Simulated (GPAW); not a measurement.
Input of a GPAW 26.7.0 run:

run.py

```python
import numpy as np
from ase import Atoms
from ase.dft.bandgap import bandgap
from ase.dft.stm import STM
from ase.io import write
from gpaw import GPAW, PW

atoms = Atoms(['Au', 'Pd', 'Au', 'Pd', 'Au'],
              cell=[[2.8524526758, 0, 0.0],
                    [-1.4262263379, 2.4702964803, 0.0],
                    [0.0, 0.0, 24.223728014]],
              scaled_positions=[[0.6666666667, 0.3333333333, 0.3096137802],
                                [0.0, 0.0, 0.4048068901],
                                [0.3333333333, 0.6666666667, 0.5],
                                [0.6666666667, 0.3333333333, 0.5951931099],
                                [0.0, 0.0, 0.6903862198]],
              pbc=True)
atoms.pbc = (True, True, False)

calc = GPAW(mode=PW(450),
            xc='revPBE',
            kpts={'size': (11, 11, 1), 'gamma': True},
            occupations={'name': 'fermi-dirac', 'width': 0.05},
            nbands=58,
            convergence={'density': 1e-05, 'energy': 1e-05, 'bands': 'CBM+2.0'},
            maxiter=150,
            poissonsolver={'dipolelayer': 'xy'},
            symmetry={'point_group': False},
            txt='gpaw.txt')
atoms.calc = calc
energy = atoms.get_potential_energy()
forces = atoms.get_forces()
calc.write('gs.gpw')
write('result.traj', atoms)
print(f'Energy: {energy:.6f} eV')
print('Forces (eV/A):')
print(forces.round(4))
print('Fermi level:', round(calc.get_fermi_level(), 4), 'eV')
print(f'Gap: {bandgap(calc)[0]:.4f} eV, direct: {bandgap(calc, direct=True)[0]:.4f} eV')

v = calc.get_electrostatic_potential().mean(axis=(0, 1))
z = np.arange(len(v)) * atoms.cell[2, 2] / len(v)
ef = calc.get_fermi_level()
np.savetxt('planar.dat', np.c_[z, v], fmt='%.4f')
below, above = np.interp([1.5, atoms.cell[2, 2] - 1.5], z, v) - ef
print(f'Work functions: bottom {below:.4f} eV, top {above:.4f} eV')
print('Dipole moment:', *calc.get_dipole_moment().round(5), 'e A')

atoms.calc = calc
stm = STM(atoms)
bias, ztip = -1.5, atoms.positions[:, 2].max() + 4.0
current = stm.get_averaged_current(bias, ztip)
x, y, height = stm.scan(bias, current)
np.savetxt('stm_height.dat', height - atoms.positions[:, 2].max(), fmt='%.3f')
x, y, image = stm.scan2(bias, ztip)
np.savetxt('stm_current.dat', image / image.mean(), fmt='%.3f')
print(f'Corrugation at constant current: {np.ptp(height):.4f} A')
```

Potentials or basis: the program's PAW data sets (release 1.2.1) made for this functional, pw.

The run is started by

```console
$ OMP_NUM_THREADS=1 python run.py
```

Task: Estimate the dipole across the slab.

Result: 0.00 e·Å.

Task: What does it give for the work function of the upper face?

Result: 5.09 eV.

Task: Estimate the work function of the lower face.

Result: 5.09 eV.

Forces on the atoms (eV/Å):
```
Au   0.000  0.000 -0.465
Pd   0.000  0.000  0.075
Au   0.000  0.000 -0.001
Pd   0.000  0.000 -0.076
Au   0.000  0.000  0.465
```

The run has no spin-orbit coupling, so splittings on Au are missing.

Time and hardware: a run of the GPAW calculation behind this (5 atoms in its input) needed 8.9 min (wall time) on one thread of Arm Neoverse V1. The host was shared with other jobs, which can slow a run.
